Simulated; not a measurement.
**What DFT gives for Yb2CdSb2**

```
Yb Cd Sb
1.0
     4.61630    0.00000    0.00000
     2.30815   -8.70505    0.00000
     0.00000    0.00000   -7.17474
Yb Cd Sb
4 2 4
Direct
  0.30247 0.39506 0.47018
  0.69753 0.60494 0.97018
  0.47879 0.04242 0.77876
  0.52121 0.95758 0.27876
  0.09896 0.80208 0.60448
  0.90104 0.19792 0.10448
  0.06721 0.86558 0.00000
  0.93279 0.13442 0.50000
  0.32152 0.35696 0.98907
  0.67848 0.64304 0.48907
```

Method: PBE, no spin polarisation; PAW, plane waves to 420 eV, 4×4×3 Γ-centred mesh, fermi-dirac occupations (width 0.1 eV), atoms fixed.

Question: What is the formation energy?

Answer: -0.72 eV an atom against the elements' usual phases (free molecules for gases, crystals otherwise, with no correction for O₂ or N₂), so it is bound against them; other compounds may still compete. Relaxing would lower it.

Question: What does the stress say?

Answer: The pressure is 0.7 GPa (compression positive), so with the atoms held at these fractions the cell would first expand. The principal stresses 0.0, 0.3, 1.7 GPa differ, so its shape would change too.

Question: Is there a gap?

Answer: It is a metal, with about 1.1 states/eV a cell as the mean within 0.25 eV of the Fermi level, mostly Yb d (41 %), Yb f (31 %) and Sb p (13 %).

Question: How is the charge shared?

Answer: Bader charges in e: Yb +1.24 to +1.33, Cd +0.01, Sb -1.35 to -1.23. In the mean Yb gives up most and Sb takes most.

Question: Where is the largest force?

Answer: The largest is on Sb9 (and as large on other atoms): 0.29 eV/Å, components (0.00, -0.25, 0.15). It makes 125° with the line to a nearest neighbour, Cd6 at 2.82 Å.

Question: What do density and ELF say about some of the short contacts?

Answer: Cd–Sb at 2.82 Å: least valence density 0.31 e/Å³ and ELF 0.34 there. Yb–Sb at 3.13 Å: least valence density 0.19 e/Å³ and ELF 0.18 there. Yb–Cd at 3.36 Å: least valence density 0.10 e/Å³ and ELF 0.09 there. These are pseudo-fields; inside the PAW spheres they differ from the all-electron ones.

Origin: a database entry at a rescaled volume. Caveats: no spin polarisation, so a magnetic state may lie lower; the k mesh is coarse if the cell is a metal; f levels without a U or exact exchange are poorly placed.

Time and hardware: the run behind this (10 atoms in its input) took 5 min on one thread (processor not recorded). The program was a development build.
